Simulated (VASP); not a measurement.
# Te3As2 (Kalgoorlieite) in VASP: the effect of strain

Crystal: Te3As2 (Kalgoorlieite).

```xyz
10
Lattice="7.1787 -2.0099 0.0000 7.1787 2.0099 0.0000 -0.8812 0.0000 9.4653" Properties=species:S:1:pos:R:3 pbc="T T T"
Te    8.1320    0.0000    9.1293
Te    5.3441    0.0000    0.3360
Te    2.6092    0.0000    6.2566
Te   10.8670    0.0000    3.2087
Te   13.3139    0.0000    6.7507
Te    0.1622    0.0000    2.7147
As    5.0590    0.0000    5.2949
As    8.4171    0.0000    4.1704
As   10.6914    0.0000    8.1326
As    2.7847    0.0000    1.3327
```

The cell isn't the ideal one: strain = -0.04.

Alike in all runs:

```yaml
Program: VASP 6.6.1
Task: relaxation of the atoms
Functional: PBE
Potentials_or_basis: VASP PAW PBE potentials, release 64 (Te, As)
Cutoff: 520 eV
k_mesh: 5 × 5 × 3
Occupations: fermi-dirac, width 0.05 eV
Spin: no spin polarisation
Strain_kind: uniaxial_z
Further_INCAR_settings: ALGO = Normal; EDIFF = 1e-06; IBRION = 2; EDIFFG = -0.01; NSW = 60
```

Each run relaxes the cell or the atoms first.

```csv
strain,gap on the mesh (eV),pressure (GPa)
-0.04,?,?
-0.02,0.53,2.2
-0.01,0.54,1.8
0,0.56,1.5
0.01,0.57,1.2
```

What does the run with strain -0.04 give?

gap on the mesh 0.47 eV; pressure 3.0 GPa.

Worked out: A straight line through the other rows of the gap on the mesh, of slope 1.4 eV per unit of strain, extrapolates to 0.50 eV, against the run's 0.47. A straight line through the other rows of the pressure, of slope -33 GPa per unit of strain, extrapolates to 2.8 GPa, against the run's 3.0.

Caveats: spin-orbit coupling is left out, which moves the levels of the heavy elements; an odd mesh through Γ misses points on the zone boundary, where band edges often lie.

Time and hardware: 5 timed runs behind this (PBE relaxation; inputs of 10 atoms) needed 25 to 28 min of wall time each (median 27 min), on one MPI rank of AMD EPYC 9R14 (Zen 4). Launch command: `mpirun -np 1 vasp_std > vasp.out`. The hosts were shared, so the times are rough.
